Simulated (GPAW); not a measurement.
IrW: equation of state with PBEsol

IrW:

```xyz
2
Lattice="2.8061 0.0000 0.0000 -1.4030 2.4301 0.0000 0.0000 0.0000 4.4839" Properties=species:S:1:pos:R:3 pbc="T T T"
Ir    0.0000    0.0000    2.2420
W     1.4030    0.8100    0.0000
```

The cell comes from a database or a generator and needn't be the stable form of this composition.

* Program: GPAW 26.7.0
* Task: equation of state
* Functional: PBEsol
* Potentials or basis: PAW data sets generated in the run's folder for this functional
* Cutoff: 600 eV
* Basis: pw
* k mesh: 9 × 9 × 5
* Occupations: fermi-dirac, width 0.05 eV
* Spin: no spin polarisation
* Maxiter: 150
* Eos scales: [0.94, 0.96, 0.98, 1.0, 1.02, 1.04, 1.06]

The equilibrium volume is 14.75 Å³/atom. The bulk modulus at fixed shape and positions is 357 GPa and the pressure derivative of the bulk modulus is 4.6.

Energy against volume, from the lowest point:
| volume (Å³/atom) | energy (meV/atom) |
| --- | --- |
| 14.371 | 11.09 |
| 14.677 | 0.00 |
| 14.983 | 3.44 |
| 15.288 | 19.82 |
| 15.594 | 47.77 |
| 15.900 | 86.00 |
| 16.206 | 133.37 |

Run time: 2.8 min on 1 thread of Intel(R) Xeon(R) Platinum 8375C CPU @ 2.90GHz (Ice Lake), on a shared host, peak memory 0.23 GiB.

Caveat: the cell was scaled at fixed shape and fractional positions, which overstates the stiffness of a crystal with free parameters, most of all of layers and chains. The run has no spin-orbit coupling, so splittings on Ir, W are missing.
